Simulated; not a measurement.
A plane-wave DFT run (scalar-relativistic PAW potentials unless the input names others): input and command.

```yaml
crystal:
  lattice:
    - [2.8239348691, 0.0, 0.0]
    - [-1.4119674345, 2.4455993353, 0.0]
    - [0.0, 0.0, 4.7342413552]
  atoms:
    - { symbol: Au, position: [0.3333333333, 0.6666666667, 0.75] }
    - { symbol: Au, position: [0.6666666667, 0.3333333333, 0.25] }
basis:
  ecutwfc: "80 eV"
kpoints:
  mp_grid: { grid: [18, 18, 10] }
hamiltonian:
  xc: lda
scf:
  occupations: { method: fermi_dirac, width: 0.15 }
  max_iter: 80
output:
  forces: true
  eigenvalues: true
  stress: true
```

```bash
dft run input.yaml --threads 1 --pin off --max-ram 3072MiB --backend cpu --events-out ev --progress --plain --runs-dir out
```

Abridged log:
```
Pseudopotentials: kind: paw
Pseudopotential: Au, paw, valence charge 19, recommended cutoff 420 eV (normal)
Functional definition: SPW92
Crystal: 2 atoms, lattice volume = 32.696 Å³
Basis set: ecut = 80 eV, 43 PW (Γ)
Bands: 23, of which v1, the nominal top of the filled ones, is band 19 counted from 1 (18 counted from 0)
Symmetry: 24 space group operations
Space group: P63/mmc (ITA 194), of the structure as read, at distance tolerance 3.2e-5 Å
k-points: 222 of 3240
Initial density: superposition of atomic densities (neutral atoms: chi_scale 0, normalization atom), corrected by the library's trained network
Initial wavefunctions: pseudopotential atomic-orbital guess
Functional: x = slater, c = lda
SCF iter   1: F=—  HF=-25284.345584 eV  |F-HF|=—  |Δ(HF+E_count)|=         —  Δρ=1.28e0  dr2=4.90e2  ethr=1.77e-3  ⟨swp⟩=1.0  Hψ=11755  notcnv=0
SCF iter   2: F=—  HF=-25110.696493 eV  |F-HF|=—  |Δ(HF+E_count)|=    1.74e2  Δρ=9.03e-1  dr2=2.47e2  ethr=1.77e-3  ⟨swp⟩=3.0  Hψ=13180  notcnv=0
SCF iter   3: F=—  HF=-24928.838922 eV  |F-HF|=—  |Δ(HF+E_count)|=    1.82e2  Δρ=9.99e-2  dr2=3.62e0  ethr=1.77e-3  ⟨swp⟩=3.5  Hψ=15618  notcnv=0
SCF iter   4: F=—  HF=-24927.143151 eV  |F-HF|=—  |Δ(HF+E_count)|=    1.70e0  Δρ=1.69e-2  dr2=6.47e-2  ethr=1.77e-3  ⟨swp⟩=2.0  Hψ=10299  notcnv=0
SCF iter   5: F=—  HF=-24927.126805 eV  |F-HF|=—  |Δ(HF+E_count)|=   1.63e-2  Δρ=4.95e-3  dr2=7.08e-3  ethr=1.70e-4  ⟨swp⟩=1.0  Hψ=5594  notcnv=0
SCF iter   6: F=—  HF=-24927.125155 eV  |F-HF|=—  |Δ(HF+E_count)|=   1.65e-3  Δρ=6.25e-4  dr2=9.49e-5  ethr=1.86e-5  ⟨swp⟩=1.1  Hψ=5128  notcnv=0
SCF iter   7: F=—  HF=-24927.125135 eV  |F-HF|=—  |Δ(HF+E_count)|=   2.00e-5  Δρ=5.18e-5  dr2=6.03e-7  ethr=2.50e-7  ⟨swp⟩=1.7  Hψ=5585  notcnv=0
SCF iter   8: F=-24927.125135 eV  HF=-24927.125135 eV  |F-HF|=1.28e-9  |Δ(HF+E_count)|=   2.36e-7  Δρ=7.53e-6  dr2=9.18e-9  ethr=2.63e-10  ⟨swp⟩=4.9  Hψ=18162  notcnv=0
SCF 1 converged in 8 iterations: F = -24927.125135 eV  dr2 = 9.18e-9
SCF converged after 8 iterations
Free energy (F): -24927.125135 eV
Harris-Foulkes:  -24927.125135 eV  (|F-HF|=1.28e-9)
Internal energy: -24927.025395 eV  (E = F + TS)
E sigma→0 (E₀):  -24927.075265 eV
Entropy (-TS):   -0.099740 eV (-49.870 meV/atom)
Fermi energy:    30.363343 eV
--- Forces (eV/Å), atoms counted from 1 ---
  atom   1  Au     0.00000000     0.00000000     0.00000000
  atom   2  Au     0.00000000     0.00000000     0.00000000
--- Stress (GPa, compression-positive) ---
     -474.119272       0.000000       0.000000
        0.000000    -474.119272       0.000000
        0.000000       0.000000    -430.503662
  P = ⅓ Tr σ = -459.5807 GPa (-4595.807 kbar)
```

Task: Find the fault.

Result: The fault is a cutoff far too low (basis.ecutwfc: 420 → "80 eV", the first being the value of the sound run). Setting it back cures it. The log, from which this was withheld above, says: «Warning: basis.ecutwfc = 80 eV is below the records' recommended 420 eV, and the density's cutoff is lower with it unless basis.ecutrho_ratio is high enough to keep the records' density cutoff: compare with a run at a higher cutoff» The run converged all the same, with an energy at zero smearing 401.4 eV/atom above the reference's, pressure -459.58 GPa, largest force 0.000 eV/Å, no gap on the mesh, so convergence alone doesn't show that an input is right. A reference run on usual settings, whose relaxation ended at this geometry, converged, and the end of its own relaxation has pressure 3.00 GPa, largest force 0.000 eV/Å, no gap on the mesh (its cell was held, or driven to that pressure on purpose).

Time: 2.3 s on 1 thread of Arm Neoverse V1, on a shared host, peak memory 0.26 GiB.